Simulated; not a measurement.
# NbAl3 under changes of volume

One of the cells (15.774 Å³/atom); the others are scaled copies at fixed shape and fractional positions:

```xyz
4
Lattice="-1.9170 1.9170 4.2925 1.9170 -1.9170 4.2925 1.9170 1.9170 -4.2925" Properties=species:S:1:pos:R:3 pbc="T T T"
Nb    0.0000    0.0000    0.0000
Al    1.9170    0.0000    2.1462
Al    0.0000    1.9170    2.1462
Al    0.0000    0.0000    4.2925
```

The cell comes from a database or a generator and needn't be the stable form of this composition.

```yaml
Program: an electronic-structure code
Functional: PBEsol
Potentials_or_basis: built-in PAW
Cutoff: "420 eV (not typed: the program's choice for these potentials)"
k_mesh: 10 × 10 × 10
Occupations: fermi-dirac, width 0.05 eV
Spin: no spin polarisation
```

```tsv
volume (Å³/atom)	energy over the lowest point (meV/atom)	pressure (GPa)
14.828	19.62	8.1
15.143	7.04	4.8
15.459	0.69	1.8
15.774	0.00	-1.0
16.089	?	?
16.405	13.41	-5.7
16.720	26.57	-7.7
```

Task: What does the run at 16.089 Å³/atom give?

Result: Energy over the lowest point 4.40 meV/atom; pressure -3.4 GPa.

Worked out: A Birch-Murnaghan fit of order 3 (a polynomial in V^(-2/3)) to the other rows has its minimum at 15.66 Å³/atom with B0 = V·E''(V) = 133 GPa and B' = 4.0 at fixed shape and positions, which overstates the stiffness. It gives 4.39 meV/atom at 16.089 Å³/atom, against the run's 4.40, and -dE/dV = -3.4 GPa, against -3.4.

Energies are extrapolated to zero smearing.

Caveats: the PAW data sets come from PBE, with cores solved anew for the run's functional, which leaves a small shift of forces and pressure.

Timing: 7 timed runs behind this (PBEsol single point; inputs of 4 atoms) took 5 to 7 s of wall time each (median 5.3 s), on one thread of Intel Xeon at 2.3 GHz. Launch command: `dft run input.yaml --threads 1 --pin off --max-ram 3584MiB --backend cpu --events-out ev --progress --plain --runs-dir out`. The hosts were shared, and the program was a development build.
